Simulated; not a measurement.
## Does this entry for Li2InP2HO8 lie near equilibrium?

The cell is a Materials Project structure (computed, not necessarily an observed phase), taken as it stands.

```yaml
crystal:
  lattice:
    - [4.89262, 0.00000, 0.00000]
    - [0.00000, 8.36790, 0.00000]
    - [-1.80170, 0.00000, 7.63777]
  atoms:
    - { symbol: Li, position: [0.63508, 0.13323, 0.09408] }
    - { symbol: Li, position: [0.14291, 0.36536, 0.58847] }
    - { symbol: Li, position: [0.85709, 0.86536, 0.41153] }
    - { symbol: Li, position: [0.36492, 0.63323, 0.90592] }
    - { symbol: In, position: [0.75025, 0.50020, 0.25532] }
    - { symbol: In, position: [0.24975, 0.00020, 0.74468] }
    - { symbol: H, position: [0.79588, 0.48628, 0.76391] }
    - { symbol: H, position: [0.20412, 0.98628, 0.23609] }
    - { symbol: P, position: [0.11551, 0.34564, 0.98256] }
    - { symbol: P, position: [0.60978, 0.15097, 0.47463] }
    - { symbol: P, position: [0.39022, 0.65097, 0.52537] }
    - { symbol: P, position: [0.88449, 0.84564, 0.01744] }
    - { symbol: O, position: [0.24618, 0.18663, 0.94272] }
    - { symbol: O, position: [0.74678, 0.31266, 0.44405] }
    - { symbol: O, position: [0.25322, 0.81266, 0.55595] }
    - { symbol: O, position: [0.75382, 0.68663, 0.05728] }
    - { symbol: O, position: [0.99153, 0.42882, 0.79778] }
    - { symbol: O, position: [0.48168, 0.06963, 0.29784] }
    - { symbol: O, position: [0.51832, 0.56963, 0.70216] }
    - { symbol: O, position: [0.00847, 0.92881, 0.20222] }
    - { symbol: O, position: [0.88390, 0.32035, 0.08431] }
    - { symbol: O, position: [0.38849, 0.18104, 0.58611] }
    - { symbol: O, position: [0.61150, 0.68104, 0.41389] }
    - { symbol: O, position: [0.11610, 0.82035, 0.91569] }
    - { symbol: O, position: [0.34054, 0.46336, 0.07978] }
    - { symbol: O, position: [0.83837, 0.03685, 0.57970] }
    - { symbol: O, position: [0.16162, 0.53685, 0.42030] }
    - { symbol: O, position: [0.65946, 0.96335, 0.92022] }
```

Sites (sets of like atoms) are named by element and the number of their first atom in this list.

All values are calculated (DFT, PBE, plane waves and PAW, scalar-relativistic, 420 eV cutoff, Γ-centred 5×3×3 k-points, Fermi–Dirac smearing 0.02 eV), not measured.

(1) Do the atoms and the cell lie near the calculated equilibrium?

Results:

(1) Nearly. The largest force is 0.22 eV/Å, on atom 26 (O: 1 P at 1.56 Å, 1 Li at 1.97 Å, 1 In at 2.15 Å; also 1 Li at 3.12 Å), and the pressure is 0.0 GPa. Relaxing the atoms is still advisable, since electric field gradients respond to shifts of a few hundredths of an ångström.

The run behind this (28 atoms in its input) took 1.9 min (wall time) on one thread of Arm Neoverse V1. Command: `dft run input.yaml --threads 1 --pin off --max-ram 2560MiB --backend cpu --events-out ev --progress --plain --runs-dir out`. The host was shared with other jobs. The program was a development build.
